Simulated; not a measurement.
**ZrS: single point with PBE**

Crystal: ZrS.

```
CELL_PARAMETERS angstrom
0.00000 2.62500 2.62500
2.62500 0.00000 2.62500
2.62500 2.62500 0.00000
ATOMIC_POSITIONS crystal
Zr 0.00000 0.00000 0.00000
S 0.50000 0.50000 0.50000
```

```json
{"Program": "unnamed code", "Task": "single point", "Functional": "PBE", "Potentials or basis": "built-in PAW", "Cutoff": "420 eV (not typed: the program's choice for these potentials)", "k mesh": "9 × 9 × 9", "Occupations": "gaussian, width 0.027 eV", "Spin": "no spin polarisation"}
```

| Property | Result |
| --- | --- |
| Pressure | -1.7 GPa |
| Band gap on the k mesh | none (metal or under the smearing width) |

Levels at points of the mesh, in eV from the Fermi level:
```
           k point  band 6  band 7  band 8  band 9  band 10  band 11  band 12  band 13
(0.00, 0.00, 0.00)   -3.52   -3.52   -3.52   -1.32    -1.32    -1.32    -0.65    -0.65
```

Wall time 0.5 s on 2 threads of Intel(R) Xeon(R) 6975P-C (Granite Rapids), on a shared host, peak memory 0.34 GiB.
